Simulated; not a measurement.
The system is MgSe.

```
CELL_PARAMETERS angstrom
4.22147 0.00000 0.00000
-2.11073 3.65590 0.00000
0.00000 0.00000 6.81672
ATOMIC_POSITIONS crystal
Se 0.33333 0.66667 0.37669
Se 0.66667 0.33333 0.87669
Mg 0.33333 0.66667 0.99831
Mg 0.66667 0.33333 0.49831
```

The cell comes from a database or a generator and needn't be the stable form of this composition.

| Item | Value |
| --- | --- |
| Program | unnamed code |
| Task | single point |
| Functional | PBE |
| Potentials or basis | built-in PAW |
| Cutoff | 420 eV (not typed: the program's choice for these potentials) |
| k mesh | 7 × 7 × 4 |
| Occupations | fermi-dirac, width 0.05 eV |
| Spin | no spin polarisation |

On this cell: pressure 1.1 GPa; largest force 0.011 eV/Å; band gap on the k mesh 2.67 eV, direct.

The same run follows on a disturbed copy (atoms moved at random, drawn with an rms of 0.05 Å):

```
CELL_PARAMETERS angstrom
4.22147 0.00000 0.00000
-2.11073 3.65590 0.00000
0.00000 0.00000 6.81672
ATOMIC_POSITIONS crystal
Se 0.32686 0.66897 0.37520
Se 0.65941 0.32376 0.87127
Mg 0.32781 0.66311 0.99735
Mg 0.67157 0.34118 0.50094
```

Question: What changes?

Answer: The energy moves by +3.6 meV/atom; pressure 1.2 GPa; largest force 0.351 eV/Å; band gap on the k mesh 2.67 eV, direct.

Forces on the atoms (eV/Å):
```
Se   0.186  0.087  0.008
Se  -0.026  0.122  0.306
Mg   0.019 -0.103 -0.031
Mg  -0.179 -0.106 -0.282
```

Stress tensor (GPa, compression positive):
```
 0.79  0.32 -0.18
 0.32  0.94 -0.25
-0.18 -0.25  1.81
```

Caveats: odd divisions of the mesh miss points on the zone boundary, where band edges often lie, so the gap on the mesh can be too wide.

Time and hardware: of two timed runs behind this (PBE single point; inputs of 4 atoms), the shorter took 2.7 s of wall time and the longer 15 s, on 2 threads of Arm Neoverse V2. Launch command: `dft run input.yaml --threads 2 --pin off --max-ram 5120MiB --backend cpu --events-out ev --progress --plain --runs-dir out`. The hosts were shared with other jobs. The program was a development build.
